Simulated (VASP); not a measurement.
Set up this calculation in VASP 6.6.1, as the native input.

```yaml
Task: relaxation of the atoms
Functional: RPBE
Potentials_or_basis: VASP PAW PBE potentials, release 64 (Ti_sv_GW, S_GW)
Cutoff: 600 eV
k_mesh: 8 × 9 × 9
Occupations: tetrahedron
Spin: no spin polarisation
Hubbard_terms: Ti d U = 5.3 eV
Further_INCAR_settings: ALGO = Normal; EDIFF = 1e-07; IBRION = 2; EDIFFG = -0.01; NSW = 60
```

The structure of TiS lies in TiS.cif:

```cif
data_TiS
_cell_length_a 3.21706211
_cell_length_b 3.26717078
_cell_length_c 3.26717078
_cell_angle_alpha 120.00000000
_cell_angle_beta 90.00000000
_cell_angle_gamma 90.00000000
_space_group_name_H-M_alt 'P1'
_space_group_name_Hall 'P 1'
_space_group_IT_number 1
loop_
_space_group_symop_operation_xyz
'x,y,z'
loop_
_atom_site_label
_atom_site_type_symbol
_atom_site_symmetry_multiplicity
_atom_site_Wyckoff_symbol
_atom_site_fract_x
_atom_site_fract_y
_atom_site_fract_z
_atom_site_occupancy
Ti1 Ti 1 a 0.0002640000 0.3424040000 0.6777150000 1
S1 S 1 a 0.5080100000 0.0044250000 0.0075120000 1
```

The structure of TiS lies in POSCAR:

```
Ti S 
 1.0000000000000000
     3.2170621100000001    0.0000000000000000    0.0000000000000000
     0.0000000000000000    3.2671707799999998    0.0000000000000000
     0.0000000000000000   -1.6335853899999992    2.8294528939822197
 Ti  S  
   1   1
Cartesian
  0.0008493043970400  0.0115870211712705  1.9175626680451596
  1.6342997225011002  0.0021857372518200  0.0212548501395944
```

The cell comes from a database or a generator and needn't be the stable form of this composition.

The cell isn't the ideal one: atoms moved at random, drawn with an rms of 0.05 Å.

The input as run:

INCAR

```
ALGO     = Normal         # electronic algorithm
EDIFF    = 1E-7           # SCF threshold, eV
EDIFFG   = -0.01          # ionic threshold
ENCUT    = 600            # plane-wave cutoff, eV
GGA      = RP             # functional
IBRION   = 2              # ionic algorithm
ISIF     = 2              # what is computed and relaxed
ISMEAR   = -5             # smearing method
LASPH    = True           # aspherical terms in the spheres
LCHARG   = False          # write CHGCAR
LDAU     = True           # DFT+U
LDAUJ    = 0 0          
LDAUL    = 2 -1           # shell
LDAUPRINT= 1            
LDAUTYPE = 2            
LDAUU    = 5.3 0          # U, eV
LMAXMIX  = 4              # l up to which the mixer works
LREAL    = False          # projectors in reciprocal space
LWAVE    = False          # write WAVECAR
NELM     = 80             # most SCF steps
NSW      = 60             # ionic steps
PREC     = Accurate       # precision mode
SIGMA    = 0.05           # smearing width, eV
```

KPOINTS

```
k-points
0
Gamma
  8 9 9
```

Potentials or basis: VASP PAW PBE potentials, release 64 (Ti_sv_GW, S_GW).

Run with:

```console
$ ase convert -i cif -o vasp TiS.cif POSCAR
$ cat potpaw_PBE.64/Ti_sv_GW/POTCAR potpaw_PBE.64/S_GW/POTCAR > POTCAR
$ mpirun -np 1 vasp_std > vasp.out
```

Results of the run:

- Energy gained by relaxing: 1.9 meV/atom
- Ionic steps: 5
- Pressure after relaxing: 8.7 GPa
- Largest force after relaxing: 0.004 eV/Å
- Band gap on the k mesh: none (metal or under the smearing width)

Caveat: the PAW data sets were made with another functional, which shifts forces and pressure a little; U without spin polarisation on a metal has little footing; tetrahedron occupations give inexact forces and stress in metals.

Run time: 8.7 min on 1 thread of Intel(R) Xeon(R) Platinum 8559C (Emerald Rapids) (shared host), peak memory 0.41 GiB.
